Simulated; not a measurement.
# CdH2O2: the cell at several levels of theory, part 2 of 2

Plane waves.

### 3 r2SCAN+rVV10: cell and atoms

It starts from the cell of step 2.

Input file input.yaml:

```yaml
crystal:
  lattice:
    - [3.5458492039, 0.0, 0.0]
    - [-1.772924602, 3.0707954886, 0.0]
    - [0.0, 0.0, 4.5988877867]
  atoms:
    - { symbol: Cd, position: [0.0, 0.0, 0.0] }
    - { symbol: H, position: [0.6666666667, 0.3333333333, 0.5485743967] }
    - { symbol: H, position: [0.3333333333, 0.6666666667, 0.4514256033] }
    - { symbol: O, position: [0.6666666667, 0.3333333333, 0.7601703104] }
    - { symbol: O, position: [0.3333333333, 0.6666666667, 0.2398296896] }
kpoints:
  mp_grid: { grid: [12, 12, 6] }
hamiltonian:
  xc: r2scan
  dispersion: rvv10
scf:
  occupations: { method: fermi_dirac, width: 0.02 }
relax:
  f_tol: 0.005
  cell: {}
```

Run with:

```bash
$ dft run input.yaml --threads 4 --pin off --max-ram 5529MiB --backend cpu --events-out ev --progress --plain --runs-dir out
```

The log of the run:

```text
Warning: RAYON_NUM_THREADS=4 ignored (pool sized by the plan → 4); use --threads N
Engine: dft, aarch64-unknown-linux-gnu
Pseudopotentials: kind: paw
Pseudopotential: Cd, paw, valence charge 20, recommended cutoff 500 eV (meta_gga), Cd.paw
Pseudopotential: H, paw, valence charge 1, recommended cutoff 500 eV (meta_gga), H.paw
Pseudopotential: O, paw, valence charge 6, recommended cutoff 500 eV (meta_gga), O.paw
Functional definition: r2SCAN+rVV10
  parameter k0 = 0.174
  parameter k1 = 0.065
  parameter a1 = 4.9479
  exchange = r2scan_x(k0 = k0, k1 = k1, a1 = a1)
  correlation = r2scan_c + rvv10(11.95, 0.0093)
Crystal: 5 atoms, lattice volume = 50.075 Å³
Basis set: ecut = 500 eV, 1265 PW (Γ), exchange–correlation on 120×120×160 points (64 copies of the dense FFT grid, shifted against one another)
Bands: 22, of which v1, the nominal top of the filled ones, is band 17 counted from 1 (16 counted from 0)
Symmetry: 12 space group operations
Space group: P-3m1 (ITA 164), of the structure as read, at distance tolerance 3.7e-5 Å
k-points: 100 of 864
Non-local potential: Cd, projectors of the file, l = 0: 3, l = 1: 2, l = 2: 2, l = 3: 1
Non-local potential: H, projectors of the file, l = 0: 2, l = 1: 1
Non-local potential: O, projectors of the file, l = 0: 2, l = 1: 2, l = 2: 1
PAW form: soft (Blöchl's): semilocal exchange-correlation on the pseudo side does not see the compensation charge
rVV10 density: all electrons in the spheres
PAW frozen core: Cd, regenerated for the run's functional (the file was generated under x = pbe(κ = 0.804, μ = 0.2195149727645171), c = pbe(β = 0.06672455060314922))
PAW frozen core: O, regenerated for the run's functional (the file was generated under x = pbe(κ = 0.804, μ = 0.2195149727645171), c = pbe(β = 0.06672455060314922))
PAW one-centre angular grid: Cd, 590 points (default); XC on 160 Gauss nodes
PAW one-centre angular grid: H, 302 points (default); XC on 160 Gauss nodes
PAW one-centre angular grid: O, 302 points (default); XC on 160 Gauss nodes
Initial density: superposition of atomic densities (neutral atoms: chi_scale 0, normalization atom), corrected by the library's trained network
Initial wavefunctions: pseudopotential atomic-orbital guess
Functional: x = r2scan, c = r2scan + rvv10(b = 11.95, C = 0.0093); τ floored in thin density (d = 2e-4 eV/Å³)
SCF iter   1: F=—  HF=-9435.381877 eV  |F-HF|=—  |Δ(HF+E_count)|=         —  Δρ=7.59e-3  dr2=1.83e-2  dr2_τ=1.94e-1  ethr=1.77e-3  ⟨swp⟩=5.2  Hψ=9567  notcnv=0
preconditioner: auto → Resta (q_TF=auto, 2.558 Å⁻¹)  ε∞=3.8  [insulator: Δε(μ)=2.192 eV  Ē_g=15.872 eV  σ=0.020 eV  W_gap=1.00  n_scr=20 (ndim 8)  ℏωp=26.8 eV  f_vac=0.075  D(μ)=0.00/eV (n_scr^D=0)  ε∞_Penn≈3.8]
SCF iter   2: F=—  HF=-9435.350021 eV  |F-HF|=—  |Δ(HF+E_count)|=   3.19e-2  Δρ=4.71e-3  dr2=4.78e-3  dr2_τ=1.00e-3  ethr=5.37e-5  ⟨swp⟩=3.0  Hψ=5019  notcnv=0  defer=100
SCF iter   3: F=—  HF=-9435.349126 eV  |F-HF|=—  |Δ(HF+E_count)|=   8.95e-4  Δρ=1.18e-3  dr2=6.62e-4  dr2_τ=1.29e-4  ethr=1.41e-5  ⟨swp⟩=2.0  Hψ=2517  notcnv=0
automatic band count: iteration 3 solves 21 bands in place of 22: the levels show a gap, and the empty bands left out lie too high to hold charge; the band table lists the bands solved (type scf.n_extra_bands for more)
SCF iter   4: F=—  HF=-9435.349069 eV  |F-HF|=—  |Δ(HF+E_count)|=   5.72e-5  Δρ=3.30e-4  dr2=1.99e-5  dr2_τ=4.71e-6  ethr=1.95e-6  ⟨swp⟩=2.0  Hψ=3355  notcnv=0
SCF iter   5: F=—  HF=-9435.349088 eV  |F-HF|=—  |Δ(HF+E_count)|=   1.85e-5  Δρ=8.00e-5  dr2=2.47e-6  dr2_τ=3.05e-7  ethr=5.86e-8  ⟨swp⟩=2.0  Hψ=3252  notcnv=0
SCF iter   6: F=—  HF=-9435.349089 eV  |F-HF|=—  |Δ(HF+E_count)|=   1.73e-6  Δρ=1.32e-5  dr2=1.06e-7  dr2_τ=8.11e-9  ethr=7.26e-9  ⟨swp⟩=2.4  Hψ=3352  notcnv=0
SCF iter   7: F=-9435.349089 eV  HF=-9435.349089 eV  |F-HF|=2.15e-10  |Δ(HF+E_count)|=   3.09e-8  Δρ=2.46e-6  dr2=3.73e-9  dr2_τ=1.79e-10  ethr=2.94e-10  ⟨swp⟩=4.2  Hψ=7017  notcnv=0
SCF 1 converged in 7 iterations: F = -9435.349089 eV  dr2 = 3.73e-9
relax step   1: F+E_penalty+E_count = -9435.34908942 eV  Δ(F+E_penalty+E_count) = +0.000e0 eV  max|allowed force component| = 3.454e-1 eV/Å  Δτ_max = 0.0000 Å  P = -3.145 GPa  Ω = 50.075 Å³  (7 SCF iters, dr2 threshold 1.00e-7 eV, accepted)
Crystal: 5 atoms, lattice volume = 48.036 Å³
Basis set: ecut = 500 eV, 1229 PW (Γ), exchange–correlation on 120×120×160 points (64 copies of the dense FFT grid, shifted against one another)
rVV10 density: all electrons in the spheres
Initial density: handed on by an earlier stage of this run
Initial wavefunctions: those handed on with the density
iter 1 solved again at ethr=2.77e-5 eV; its pass at ethr=3.10e-3 eV (dr2=9.41e-3 eV) is discarded
SCF iter   1: F=—  HF=-9435.313363 eV  |F-HF|=—  |Δ(HF+E_count)|=         —  Δρ=6.11e-3  dr2=9.13e-3  dr2_τ=8.58e-2  ethr=2.77e-5  ⟨swp⟩=1.9  Hψ=11289  notcnv=0
automatic band count: iteration 1 solves 20 bands in place of 22: the levels show a gap, and the empty bands left out lie too high to hold charge; the band table lists the bands solved (type scf.n_extra_bands for more)
preconditioner: auto → Resta (q_TF=auto, 2.576 Å⁻¹)  ε∞=4.5  [insulator: Δε(μ)=2.230 eV  Ē_g=14.621 eV  σ=0.020 eV  W_gap=1.00  n_scr=20 (ndim 8)  ℏωp=27.3 eV  f_vac=0.055  D(μ)=0.00/eV (n_scr^D=0)  ε∞_Penn≈4.5]
SCF iter   2: F=—  HF=-9435.363697 eV  |F-HF|=—  |Δ(HF+E_count)|=   5.03e-2  Δρ=3.63e-3  dr2=3.43e-3  dr2_τ=2.96e-4  ethr=2.69e-5  ⟨swp⟩=3.0  Hψ=4083  notcnv=0
SCF iter   3: F=—  HF=-9435.364139 eV  |F-HF|=—  |Δ(HF+E_count)|=   4.43e-4  Δρ=1.73e-3  dr2=8.92e-4  dr2_τ=1.27e-4  ethr=1.01e-5  ⟨swp⟩=2.0  Hψ=3600  notcnv=0
SCF iter   4: F=—  HF=-9435.363925 eV  |F-HF|=—  |Δ(HF+E_count)|=   2.15e-4  Δρ=5.35e-4  dr2=8.78e-5  dr2_τ=6.18e-6  ethr=2.62e-6  ⟨swp⟩=2.1  Hψ=3338  notcnv=0
SCF iter   5: F=—  HF=-9435.363939 eV  |F-HF|=—  |Δ(HF+E_count)|=   1.44e-5  Δρ=1.51e-4  dr2=8.44e-6  dr2_τ=1.55e-6  ethr=2.58e-7  ⟨swp⟩=2.0  Hψ=3500  notcnv=0
SCF iter   6: F=—  HF=-9435.363938 eV  |F-HF|=—  |Δ(HF+E_count)|=   6.04e-7  Δρ=7.56e-5  dr2=1.71e-6  dr2_τ=9.05e-8  ethr=2.48e-8  ⟨swp⟩=2.0  Hψ=3602  notcnv=0
SCF iter   7: F=-9435.363939 eV  HF=-9435.363939 eV  |F-HF|=5.49e-9  |Δ(HF+E_count)|=   4.11e-8  Δρ=8.50e-6  dr2=1.73e-8  dr2_τ=1.13e-9  ethr=1.47e-9  ⟨swp⟩=4.9  Hψ=7307  notcnv=0
SCF 2 converged in 7 iterations: F = -9435.363939 eV  dr2 = 1.73e-8
relax step   2: F+E_penalty+E_count = -9435.36393853 eV  Δ(F+E_penalty+E_count) = -1.485e-2 eV  max|allowed force component| = 1.083e-1 eV/Å  Δτ_max = 0.0246 Å  P = +0.235 GPa  Ω = 48.036 Å³  energy of the carried Pulay correction = +1.655e-3 eV  (7 SCF iters, dr2 threshold 5.00e-7 eV, accepted)
Crystal: 5 atoms, lattice volume = 48.601 Å³
Basis set: ecut = 500 eV, 1241 PW (Γ), exchange–correlation on 120×120×160 points (64 copies of the dense FFT grid, shifted against one another)
rVV10 density: all electrons in the spheres
iter 1 solved again at ethr=6.51e-6 eV; its pass at ethr=3.10e-3 eV (dr2=2.21e-3 eV) is discarded
SCF iter   1: F=—  HF=-9435.357452 eV  |F-HF|=—  |Δ(HF+E_count)|=         —  Δρ=4.54e-3  dr2=2.40e-3  dr2_τ=2.01e-2  ethr=6.51e-6  ⟨swp⟩=1.7  Hψ=11082  notcnv=0
automatic band count: iteration 1 solves 20 bands in place of 22: the levels show a gap, and the empty bands left out lie too high to hold charge; the band table lists the bands solved (type scf.n_extra_bands for more)
preconditioner: auto → Resta (q_TF=auto, 2.571 Å⁻¹)  ε∞=4.5  [insulator: Δε(μ)=2.249 eV  Ē_g=14.500 eV  σ=0.020 eV  W_gap=1.00  n_scr=20 (ndim 8)  ℏωp=27.2 eV  f_vac=0.077  D(μ)=0.00/eV (n_scr^D=0)  ε∞_Penn≈4.5]
SCF iter   2: F=—  HF=-9435.364147 eV  |F-HF|=—  |Δ(HF+E_count)|=   6.70e-3  Δρ=2.44e-3  dr2=7.04e-4  dr2_τ=1.40e-4  ethr=6.51e-6  ⟨swp⟩=2.1  Hψ=3612  notcnv=0
SCF iter   3: F=—  HF=-9435.364477 eV  |F-HF|=—  |Δ(HF+E_count)|=   3.30e-4  Δρ=6.78e-4  dr2=1.21e-4  dr2_τ=3.14e-5  ethr=2.07e-6  ⟨swp⟩=2.0  Hψ=3400  notcnv=0
SCF iter   4: F=—  HF=-9435.364476 eV  |F-HF|=—  |Δ(HF+E_count)|=   7.38e-7  Δρ=1.60e-4  dr2=6.45e-6  dr2_τ=7.94e-7  ethr=3.55e-7  ⟨swp⟩=2.0  Hψ=3265  notcnv=0
SCF iter   5: F=—  HF=-9435.364479 eV  |F-HF|=—  |Δ(HF+E_count)|=   2.91e-6  Δρ=4.49e-5  dr2=8.13e-7  dr2_τ=1.17e-7  ethr=1.90e-8  ⟨swp⟩=2.0  Hψ=3693  notcnv=0
SCF iter   6: F=-9435.364479 eV  HF=-9435.364479 eV  |F-HF|=6.29e-9  |Δ(HF+E_count)|=   1.54e-8  Δρ=1.60e-5  dr2=1.05e-7  dr2_τ=6.59e-9  ethr=1.47e-9  ⟨swp⟩=4.6  Hψ=7043  notcnv=0
SCF 3 converged in 6 iterations: F = -9435.364479 eV  dr2 = 1.05e-7
relax step   3: F+E_penalty+E_count = -9435.36447920 eV  Δ(F+E_penalty+E_count) = -5.407e-4 eV  max|allowed force component| = 5.940e-2 eV/Å  Δτ_max = 0.0219 Å  P = +0.039 GPa  Ω = 48.601 Å³  energy of the carried Pulay correction = +1.190e-3 eV  (6 SCF iters, dr2 threshold 5.00e-7 eV, accepted)
Crystal: 5 atoms, lattice volume = 48.539 Å³
rVV10 density: all electrons in the spheres
iter 1 solved again at ethr=4.97e-7 eV; its pass at ethr=3.10e-3 eV (dr2=1.69e-4 eV) is discarded
SCF iter   1: F=—  HF=-9435.364425 eV  |F-HF|=—  |Δ(HF+E_count)|=         —  Δρ=1.20e-3  dr2=1.42e-4  dr2_τ=1.52e-3  ethr=4.97e-7  ⟨swp⟩=2.2  Hψ=10413  notcnv=0
automatic band count: iteration 1 solves 20 bands in place of 22: the levels show a gap, and the empty bands left out lie too high to hold charge; the band table lists the bands solved (type scf.n_extra_bands for more)
preconditioner: auto → Resta (q_TF=auto, 2.571 Å⁻¹)  ε∞=4.5  [insulator: Δε(μ)=2.239 eV  Ē_g=14.515 eV  σ=0.020 eV  W_gap=1.00  n_scr=20 (ndim 8)  ℏωp=27.2 eV  f_vac=0.069  D(μ)=0.00/eV (n_scr^D=0)  ε∞_Penn≈4.5]
SCF iter   2: F=—  HF=-9435.364653 eV  |F-HF|=—  |Δ(HF+E_count)|=   2.28e-4  Δρ=6.31e-4  dr2=4.11e-5  dr2_τ=8.34e-6  ethr=4.18e-7  ⟨swp⟩=2.0  Hψ=3600  notcnv=0
SCF iter   3: F=—  HF=-9435.364674 eV  |F-HF|=—  |Δ(HF+E_count)|=   2.07e-5  Δρ=6.98e-5  dr2=1.02e-6  dr2_τ=3.58e-7  ethr=1.21e-7  ⟨swp⟩=2.3  Hψ=3260  notcnv=0
SCF iter   4: F=-9435.364675 eV  HF=-9435.364674 eV  |F-HF|=7.88e-8  |Δ(HF+E_count)|=   4.12e-7  Δρ=2.40e-5  dr2=1.17e-7  dr2_τ=1.96e-8  ethr=6.49e-10  ⟨swp⟩=5.0  Hψ=7564  notcnv=0
SCF 4 converged in 4 iterations: F = -9435.364675 eV  dr2 = 1.17e-7
relax step   4: F+E_penalty+E_count = -9435.36467451 eV  Δ(F+E_penalty+E_count) = -1.953e-4 eV  max|allowed force component| = 1.710e-2 eV/Å  Δτ_max = 0.0052 Å  P = -0.042 GPa  Ω = 48.539 Å³  energy of the carried Pulay correction = +1.240e-3 eV  (4 SCF iters, dr2 threshold 2.21e-7 eV, accepted)
Crystal: 5 atoms, lattice volume = 48.528 Å³
rVV10 density: all electrons in the spheres
iter 1 solved again at ethr=5.28e-9 eV; its pass at ethr=3.10e-3 eV (dr2=1.79e-6 eV) is discarded
SCF iter   1: F=—  HF=-9435.364687 eV  |F-HF|=—  |Δ(HF+E_count)|=         —  Δρ=8.24e-5  dr2=1.51e-6  dr2_τ=1.20e-5  ethr=5.28e-9  ⟨swp⟩=2.5  Hψ=10808  notcnv=0
automatic band count: iteration 1 solves 20 bands in place of 22: the levels show a gap, and the empty bands left out lie too high to hold charge; the band table lists the bands solved (type scf.n_extra_bands for more)
preconditioner: auto → Resta (q_TF=auto, 2.571 Å⁻¹)  ε∞=4.5  [insulator: Δε(μ)=2.243 eV  Ē_g=14.520 eV  σ=0.020 eV  W_gap=1.00  n_scr=20 (ndim 8)  ℏωp=27.2 eV  f_vac=0.071  D(μ)=0.00/eV (n_scr^D=0)  ε∞_Penn≈4.5]
SCF iter   2: F=—  HF=-9435.364690 eV  |F-HF|=—  |Δ(HF+E_count)|=   3.01e-6  Δρ=3.66e-5  dr2=2.29e-7  dr2_τ=5.38e-8  ethr=4.44e-9  ⟨swp⟩=2.0  Hψ=3300  notcnv=0
SCF iter   3: F=—  HF=-9435.364690 eV  |F-HF|=—  |Δ(HF+E_count)|=   8.60e-8  Δρ=1.51e-5  dr2=4.78e-8  dr2_τ=5.80e-9  ethr=6.74e-10  ⟨swp⟩=2.4  Hψ=3351  notcnv=0
SCF iter   4: F=-9435.364690 eV  HF=-9435.364690 eV  |F-HF|=5.07e-10  |Δ(HF+E_count)|=   2.49e-8  Δρ=2.23e-6  dr2=1.88e-9  dr2_τ=2.83e-10  ethr=5.38e-11  ⟨swp⟩=4.6  Hψ=7225  notcnv=0
SCF 5 converged in 4 iterations: F = -9435.364690 eV  dr2 = 1.88e-9
relax step   5: F+E_penalty+E_count = -9435.36469039 eV  Δ(F+E_penalty+E_count) = -1.588e-5 eV  max|allowed force component| = 3.321e-3 eV/Å  Δτ_max = 0.0003 Å  P = -0.005 GPa  Ω = 48.528 Å³  energy of the carried Pulay correction = +1.249e-3 eV  (4 SCF iters, dr2 threshold 1.83e-8 eV, accepted)
rVV10 density: all electrons in the spheres
Initial wavefunctions: pseudopotential atomic-orbital guess (no wavefunctions were taken with the density)
iter 1 solved again at ethr=5.36e-8 eV; its pass at ethr=3.10e-3 eV (dr2=1.82e-5 eV) is discarded
SCF iter   1: F=—  HF=-9435.363392 eV  |F-HF|=—  |Δ(HF+E_count)|=         —  Δρ=1.10e-4  dr2=5.66e-7  dr2_τ=3.56e-6  ethr=5.36e-8  ⟨swp⟩=3.4  Hψ=15791  notcnv=0
preconditioner: auto → Resta (q_TF=auto, 2.571 Å⁻¹)  ε∞=3.9  [insulator: Δε(μ)=2.242 eV  Ē_g=16.047 eV  σ=0.020 eV  W_gap=1.00  n_scr=20 (ndim 8)  ℏωp=27.2 eV  f_vac=0.071  D(μ)=0.00/eV (n_scr^D=0)  ε∞_Penn≈3.9]
SCF iter   2: F=—  HF=-9435.363394 eV  |F-HF|=—  |Δ(HF+E_count)|=   1.63e-6  Δρ=5.76e-5  dr2=1.58e-7  dr2_τ=3.46e-7  ethr=1.66e-9  ⟨swp⟩=2.0  Hψ=3481  notcnv=0
SCF iter   3: F=—  HF=-9435.363394 eV  |F-HF|=—  |Δ(HF+E_count)|=   4.16e-7  Δρ=7.01e-6  dr2=1.08e-8  dr2_τ=4.07e-9  ethr=4.64e-10  ⟨swp⟩=2.0  Hψ=3500  notcnv=0
SCF iter   4: F=—  HF=-9435.363394 eV  |F-HF|=—  |Δ(HF+E_count)|=  7.22e-10  Δρ=1.24e-6  dr2=1.56e-10  dr2_τ=1.92e-10  ethr=3.17e-11  ⟨swp⟩=2.0  Hψ=3482  notcnv=0
SCF iter   5: F=-9435.363394 eV  HF=-9435.363394 eV  |F-HF|=5.46e-12  |Δ(HF+E_count)|=  3.95e-10  Δρ=2.97e-7  dr2=2.01e-11  dr2_τ=7.46e-12  ethr=1.00e-12  ⟨swp⟩=4.4  Hψ=7219  notcnv=0
SCF 6 converged in 5 iterations: F = -9435.363394 eV  dr2 = 2.01e-11
relax step   6: F+E_penalty+E_count = -9435.36339393 eV  Δ(F+E_penalty+E_count) = +1.296e-3 eV  max|allowed force component| = 2.159e-3 eV/Å  Δτ_max = 0.0000 Å  P = -0.003 GPa  Ω = 48.528 Å³  stress off target by 2.26e-2 GPa  SCF on the basis re-selected at this cell (its energy is not comparable with the rows above)  (5 SCF iters)
basis re-selected at this cell: Δ(F+E_penalty+E_count) = +1.296e-3 eV, ΔP = +0.001 GPa vs the last step (what re-selecting the basis moved, of the pressure what is left beyond the Pulay correction that the steps carried, after the strain that the cell walked since its last selection, with what the two solves' SCF thresholds leave and, on support functions, any second-order correction that the steps lacked; it is no measure of the basis error at this ecutwfc). This SCF's stress stands 2.26e-2 GPa from its target on what of the cell is left free (relax.cell.stress_tol is 5.00e-2 GPa) and its largest allowed force component is 2.16e-3 eV/Å (relax.f_tol is 5.00e-3 eV/Å): within both
SCF converged after 5 iterations
Free energy (F): -9435.363394 eV
Harris-Foulkes:  -9435.363394 eV  (|F-HF|=5.46e-12)
Internal energy: -9435.363394 eV  (E = F + TS)
E sigma→0 (E₀):  -9435.363394 eV
Fermi energy:    7.150451 eV
--- Per-component energies (eV) ---
  E_band       = -546.932258
  E_kinetic    = 886.515486
  E_local      = -4479.426628  (includes V_loc(G=0)·N_el)
  E_nonlocal   = 136.275760
  E_hartree    = 1999.763952
  E_xc         = -329.621099
  E_vxc        = -480.719420  (∫ρ·V_xc dr)
  E_paw        = -4430.497600  (= ΣΔE_a)
  E_vpaw       = -641.624084  (= ΣTr[D̂ρ^β])
  E_aug_tail   = 0.001023  (compensation charges beyond the density's cutoff)
  E_vtau       = 32.517702  (kinetic-family band-sum trace: ∫τ·v_τ [+ j·A + Jᵃ·Aᵃ] dr)
  E_ewald      = -3217.745638
  E_core_change = -0.628653  (= ΣΔE_core)
  E_smearing   = -0.000000  (= −TS)
  E_closure    = 0.000000  (closes the sum)
  Σ components = -9435.363394   (vs F -9435.363394, Δ=0.00e0)
--- Forces (eV/Å), atoms counted from 1 ---
  atom   1  Cd     0.00000000    -0.00000000     0.00000000
  atom   2  H      0.00000000     0.00000000     0.00179540
  atom   3  H     -0.00000000    -0.00000000    -0.00179540
  atom   4  O     -0.00000000    -0.00000000    -0.00215897
  atom   5  O      0.00000000     0.00000000     0.00215897
  max |Σ_I F_I| component: 2.28e-18 eV/Å
--- Stress (GPa, compression-positive) ---
        0.006604       0.000000      -0.000000
        0.000000       0.006604      -0.000000
       -0.000000      -0.000000      -0.022581
  P = ⅓ Tr σ = -0.0031 GPa (-0.031 kbar)
--- Relaxed structure (5 steps of the walk, 5 accepted, 1 SCFs on fresh bases) ---
  F+E_penalty+E_count = -9435.36339393 eV   max|allowed force component| = 2.159e-3 eV/Å   (the final SCF, on the basis selected at the relaxed cell)
  cell:  # Å, volume = 48.5281 Å³
    - [3.5019706952857534, 2.8510349618281575e-11, 3.707458898248011e-18]
    - [-1.7509853476675674, 3.032795585411861, -3.851859888774472e-34]
    - [4.8084919764546085e-18, 2.77618413705442e-18, 4.569175148679017]
  atoms:
    - { symbol: Cd, position: [3.3813700959827013e-35, 5.755648547583434e-35, -9.273015376718553e-69] }
    - { symbol: H, position: [0.6666666666666666, 0.33333333333333326, 0.5468707618136112] }
    - { symbol: H, position: [0.3333333333333333, 0.6666666666666666, 0.45312923818638884] }
    - { symbol: O, position: [0.6666666666666666, 0.33333333333333326, 0.7582064996549285] }
    - { symbol: O, position: [0.3333333333333333, 0.6666666666666666, 0.24179350034507185] }
```

It took 35 s on 4 threads of Arm Neoverse N1, shared host; peak memory 0.61 GiB.

Step by step:

```
step  energy change (meV/atom)  largest force (eV/Å)  pressure (GPa)  volume (Å³/atom)
   1                       0.0                0.3454           -3.15            10.015
   2                      -3.0                0.1083            0.23             9.607
   3                      -3.1                0.0594            0.04             9.720
   4                      -3.1                0.0171           -0.04             9.708
   5                      -3.1                0.0033            0.00             9.706
   6                      -2.9                0.0022            0.00             9.706
```

Step 6 solves the same cell on a plane-wave basis chosen anew, so the energy can jump there without a move.

The table lists every geometry solved, with passes on a fresh basis, whose energies don't compare exactly with the rows above.

|  | before | after | change |
| --- | --- | --- | --- |
| a (Å) | 3.546 | 3.502 | -1.24 % |
| c (Å) | 4.599 | 4.569 | -0.65 % |
| volume (Å³/atom) | 10.015 | 9.706 | -3.09 % |
| shortest distance (Å) | 0.973 | 0.966 | -0.77 % |
| space group | P-3m1 | P-3m1 | same |

### 4 PBE-D4: cell and atoms

Edit input.yaml of step 3 so:

```diff
@@ -14,4 +14,4 @@
 hamiltonian:
-  xc: r2scan
-  dispersion: rvv10
+  xc: pbe
+  dispersion: d4
 scf:
```

Run with:

```bash
$ dft run input.yaml --threads 4 --pin off --max-ram 5529MiB --backend cpu --events-out ev --progress --plain --runs-dir out
```

The log of the run (excerpt; [...] marks lines left out):

```text
Warning: RAYON_NUM_THREADS=4 ignored (pool sized by the plan → 4); use --threads N
[...]
[... 5 set-up lines as earlier in the session ...]
[...]
Crystal: 5 atoms, lattice volume = 50.075 Å³
Basis set: ecut = 420 eV, 981 PW (Γ), exchange–correlation on 48×48×64 points (8 copies of the dense FFT grid, shifted against one another)
Bands: 22, of which v1, the nominal top of the filled ones, is band 17 counted from 1 (16 counted from 0)
[... 2 set-up lines as earlier in the session ...]
k-points: 100 of 864
[...]
  atom   5  O     -0.00000000     0.00000000    -0.00233917
[...]
--- Stress (GPa, compression-positive) ---
       -0.005760       0.000000      -0.000000
        0.000000      -0.005760      -0.000000
       -0.000000      -0.000000       0.022993
  P = ⅓ Tr σ = 0.0038 GPa (0.038 kbar)
--- Relaxed structure (1 steps of the walk, 1 accepted, 1 SCFs on fresh bases) ---
  F+E_penalty+E_count = -9421.92098842 eV   max|allowed force component| = 2.685e-3 eV/Å   (the final SCF, on the basis selected at the relaxed cell)
  cell:  # Å, volume = 50.0753 Å³
    - [3.545849203919498, 2.886757645211988e-11, 0.0]
    - [-1.772924601984749, 3.07079548856868, 0.0]
    - [0.0, 0.0, 4.5988877867]
  atoms:
    - { symbol: Cd, position: [0.0, 0.0, 0.0] }
    - { symbol: H, position: [0.6666666666666665, 0.33333333333333326, 0.5485743966999999] }
    - { symbol: H, position: [0.33333333333333326, 0.6666666666666665, 0.4514256032999999] }
    - { symbol: O, position: [0.6666666666666665, 0.33333333333333326, 0.7601703103999999] }
    - { symbol: O, position: [0.33333333333333326, 0.6666666666666665, 0.23982968959999998] }
```

Wall time 5.3 s (4 threads of Arm Neoverse N1, shared host); peak memory 0.4 GiB.

Ionic steps:

```
step  energy change (meV/atom)  largest force (eV/Å)  pressure (GPa)  volume (Å³/atom)
   1                       0.0                0.0027            0.00            10.015
   2                       0.0                0.0027            0.00            10.015
```

The table lists every geometry solved, with passes on a fresh basis, whose energies don't compare exactly with the rows above.

|  | before | after | change |
| --- | --- | --- | --- |
| a (Å) | 3.546 | 3.546 | -0.00 % |
| c (Å) | 4.599 | 4.599 | -0.00 % |
| volume (Å³/atom) | 10.015 | 10.015 | -0.00 % |
| shortest distance (Å) | 0.973 | 0.973 | +0.00 % |
| space group | P-3m1 | P-3m1 | same |

### 5 All levels compared

This closing draws on all 2 parts.

```
       level  a (Å)  c (Å)  volume (Å³/atom)  space group  SCF geometries
  PBE-D3(BJ)  3.546  4.599            10.015        P-3m1               8
r2SCAN+rVV10  3.502  4.569             9.706        P-3m1               6
      PBE-D4  3.546  4.599            10.015        P-3m1               2
```

The first relaxation changed the volume by +0.8 % from the start. The volume spreads over 3.2 % between the levels.
